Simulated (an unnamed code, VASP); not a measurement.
## One calculation of RbCl, two programs

The input INCAR:

```
PREC = Accurate
ENCUT = 520
EDIFF = 1E-6
ISMEAR = 0
SIGMA = 0.05
LREAL = False
LASPH = True
NELM = 100
ALGO = Normal
ISIF = 2
LWAVE = False
LCHARG = True
GGA = PS
LELF = True
LVHAR = True
NBANDS = 15
```

The input KPOINTS:

```
Automatic mesh
0
Gamma
  6 6 6
```

The input POSCAR:

```
RbCl
1.0
    3.7785316896      0.0000000000      0.0000000000
    0.0000000000      3.7785316896      0.0000000000
    0.0000000000      0.0000000000      3.7785316896
Rb Cl
1 1
Direct
    0.0000000000      0.0000000000      0.0000000000
    0.5000000000      0.5000000000      0.5000000000
```

Input for the unnamed code:

```yaml
crystal:
  lattice:
    - [3.7785316896, 0.0, 0.0]
    - [0.0, 3.7785316896, 0.0]
    - [0.0, 0.0, 3.7785316896]
  atoms:
    - { symbol: Rb, position: [0.0, 0.0, 0.0] }
    - { symbol: Cl, position: [0.5, 0.5, 0.5] }
basis:
  ecutwfc: 420
kpoints:
  mp_grid: { grid: [6, 6, 6] }
hamiltonian:
  xc: pbesol
scf:
  occupations: { method: gaussian, width: 0.05 }
output:
  forces: true
  stress: true
  eigenvalues: true
```

Change from the starting cell: strain -0.040 along x and y, -0.040 along z, atoms carried along.

Alike in both runs: task single point; functional PBEsol; k mesh 6 × 6 × 6; occupations gaussian, width 0.05 eV; no spin polarisation.

|  | VASP | unnamed code |
| --- | --- | --- |
| version | VASP 6.6.1 | unnamed code |
| potentials or method | VASP PAW PBE potentials, release 64 (Rb_sv, Cl) | scalar-relativistic, plane waves, PAW |
| plane-wave cutoff (eV) | 520 | 420 |
| valence electrons in the cell | 16 | 16 |

```tsv
	VASP	unnamed code	unnamed code less VASP
gap on the k mesh at the Fermi level (eV)	5.36	5.36	+0.004
least direct gap on the mesh (eV)	5.43	5.43	+0.002
pressure (GPa)	2.2	2.1	-0.07
```

The functional is the same, so the differences come from potentials, cutoffs and numerics.

Caveats: the PAW data sets were made with another functional, which shifts forces and pressure a little (VASP). A k mesh can miss the band edges.
